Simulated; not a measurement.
A crystal relaxed with r2SCAN in a PAW code has space group I4_122 (No. 98) and a = 8.050 Å, c = 4.709 Å.

```json
{"atom": "Xx", "site": "4a", "x": "0.0000", "y": "0.5000", "z": "0.2500"}
{"atom": "As", "site": "8f", "x": "0.9379", "y": "0.7500", "z": "0.6250"}
```

With r2SCAN the valence top lies at M and the conduction bottom at Γ, 0.62 eV higher; the smallest vertical gap, at M, is 1.18 eV. A second conduction valley, at Γ–Z (0.97 of the way from Γ), lies only 12 meV higher, so their order isn't settled. With HSE06 the valence top lies at M and the conduction bottom at Γ, 0.92 eV higher; the smallest vertical gap, at M, is 1.49 eV. A second conduction valley, at Γ–Z (0.97 of the way from Γ), lies only 17 meV higher, so their order isn't settled. With PBE the valence top lies at M and the conduction bottom at k = (1/3, 1/3, -1/3), 0.24 eV higher; the smallest vertical gap, at M, is 0.89 eV. A second conduction valley, at Γ, lies only 33 meV higher, so their order isn't settled. Meshes: r2SCAN 6×6×6, HSE06 4×4×4, PBE 6×6×6.

Problem. Which element is Xx?
A. Cd
B. Mg
C. Hg
D. Zn

Solution. A. Xx is Cd: a 6-atom cell of CdAs2 (I4_122) from a materials database. Around Cd lie 4 As at 2.72 Å; around As lie 2 As at 2.44 Å and 2 Cd at 2.72 Å.

(Simulation; spin polarisation is off.)

The runs are scalar-relativistic, without spin-orbit coupling.

Where an edge lies off the special points, it is a point of the mesh or the k point where a search put PBE's edge or least direct gap, reused for the other functionals, whose own edges may lie a little apart.

Coordinates of k points refer to the reciprocal vectors of the primitive cell of the runs.

The meshes of the hybrids are coarse, so their gaps aren't converged to the digits shown.

Time and hardware: 6 timed runs behind this (inputs of 6 atoms) needed 12 to 83 s of wall time each (median 24 s), on 2 threads of AMD EPYC 7R13 (Zen 3), plus one NVIDIA H100 GPU for one of the runs. For example: PBE band structure, 20 s on 2 threads; r2SCAN single point, 22 s on 2 threads; PBE relaxation, 26 s on 2 threads; r2SCAN relaxation, 70 s on 2 threads; HSE06 single point, 83 s on one NVIDIA H100 GPU, with 2 threads. Each time covers all that its run computed. The hosts were shared, and the program was a development build.
